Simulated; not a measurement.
The system is B2Ru.

```
Ru B
1.0
     2.86500    0.00000    0.00000
     0.00000    4.64500    0.00000
     0.00000    0.00000    4.04500
Ru B
2 4
Cartesian
  1.4325 2.3225 0.6100
  0.0000 0.0000 3.4350
  1.4325 3.2097 2.5848
  1.4325 1.4353 2.5848
  0.0000 0.8872 1.4602
  0.0000 3.7578 1.4602
```

* Program: an electronic-structure code
* Task: single point
* Functional: PBEsol
* Potentials or basis: built-in PAW
* Cutoff: 420 eV (not typed: the program's choice for these potentials)
* k mesh: 9 × 6 × 7
* Occupations: fermi-dirac, width 0.05 eV
* Spin: no spin polarisation

On this cell: pressure -4.7 GPa; largest force 0.487 eV/Å; band gap on the k mesh none (metal or under the smearing width).

The same run follows on a disturbed copy (atoms moved at random, drawn with an rms of 0.05 Å):

```xyz
6
Lattice="2.8650 0.0000 0.0000 0.0000 4.6450 0.0000 0.0000 0.0000 4.0450" Properties=species:S:1:pos:R:3 pbc="T T T"
Ru    1.4117    2.2823    0.6097
Ru    0.0449   -0.0457    3.4368
B     1.4047    3.2143    2.5961
B     1.4198    1.4532    2.5899
B     0.0174    0.8973    1.4181
B    -0.0136    3.8029    1.5012
```

Problem. What does the disturbed cell give?

Solution. The energy (extrapolated to zero smearing) moves by +27.0 meV/atom; pressure -3.5 GPa; largest force 1.717 eV/Å; band gap on the k mesh none (metal or under the smearing width).

Forces on the atoms (eV/Å):
```
Ru   0.084  0.934  0.440
Ru  -0.548  1.190 -0.103
B    0.463  0.118 -0.420
B    0.251 -0.953 -0.096
B   -0.265  0.248  0.946
B    0.014 -1.536 -0.767
```

Stress tensor (GPa, compression positive):
```
-6.44 -0.04 -1.44
-0.04 -0.80  1.44
-1.44  1.44 -3.15
```

Caveats: the PAW data sets come from PBE, with cores solved anew for the run's functional, which leaves a small shift of forces and pressure.

Of two timed runs behind this (PBEsol single point; inputs of 6 atoms), the shorter took 3.5 s of wall time and the longer 13 s, on one thread of Intel Xeon at 2.3 GHz. Launch command: `dft run input.yaml --threads 1 --pin off --max-ram 3584MiB --backend cpu --events-out ev --progress --plain --runs-dir out`. The hosts were shared, so the times are rough. The program was a development build.
